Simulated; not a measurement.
NiCl2: one input, then a changed one

Structure from Materials Project entry mp-27396 (possibly hypothetical).

First run: DFT, LDA, PAW with the program's default frozen-core files, scalar-relativistic.

Command: `dft run input.yaml --threads 1 --pin off --max-ram 6144MiB --backend cpu --events-out ev --progress --plain --runs-dir out` The run took 2.1 min on 1 thread of Arm Neoverse V2, with other jobs on the host, peak memory 0.58 GiB.

```yaml
crystal:
  lattice:
    - [1.7357220491, 1.0021195923, 5.9576157541]
    - [-1.7357220491, 1.0021195923, 5.9576157541]
    - [0.0, -2.0042391846, 5.9576157541]
  atoms:
    - { symbol: Ni, position: [0.0, 0.0, 0.0], spin: 1.5 }
    - { symbol: Cl, position: [0.25986553, 0.25986553, 0.25986553] }
    - { symbol: Cl, position: [0.74013447, 0.74013447, 0.74013447] }
magnetization:
  spin_polarized: true
kpoints:
  mp_grid: { grid: [11, 11, 11] }
scf:
  occupations: { method: fermi_dirac, width: 0.05 }
hamiltonian:
  xc: lda
  pseudopotentials: { kind: paw }
output:
  forces: true
  stress: true
  efg: { contact_densities: true }
relax:
  f_tol: 0.005
  max_steps: 80
  cell: {}
```

Result: converged; relaxed volume 18.141 Å³/atom; moment 2.00 μB; 61 SCF iterations in all.

Semilocal functionals without U often leave such compounds metallic or with too small a gap, and the real magnetic order may differ.

The input is then changed:

```diff
@@ -11,7 +11,7 @@
   spin_polarized: true
 kpoints:
-  mp_grid: { grid: [11, 11, 11] }
+  mp_grid: { grid: [9, 9, 9] }
 scf:
-  occupations: { method: fermi_dirac, width: 0.05 }
+  occupations: { method: fermi_dirac, width: 0.1 }
 hamiltonian:
   xc: lda
@@ -21,4 +21,8 @@
   stress: true
   efg: { contact_densities: true }
+  write_density: true
+  write_potential: true
+  elf: true
+  volumetric_format: npy
 relax:
   f_tol: 0.005
```

Predict the outcome of the changed run.

It converged; energy at zero smearing +1.2 meV/atom from the first run; relaxed volume 18.119 Å³/atom; moment 1.98 μB; 64 SCF iterations in all.
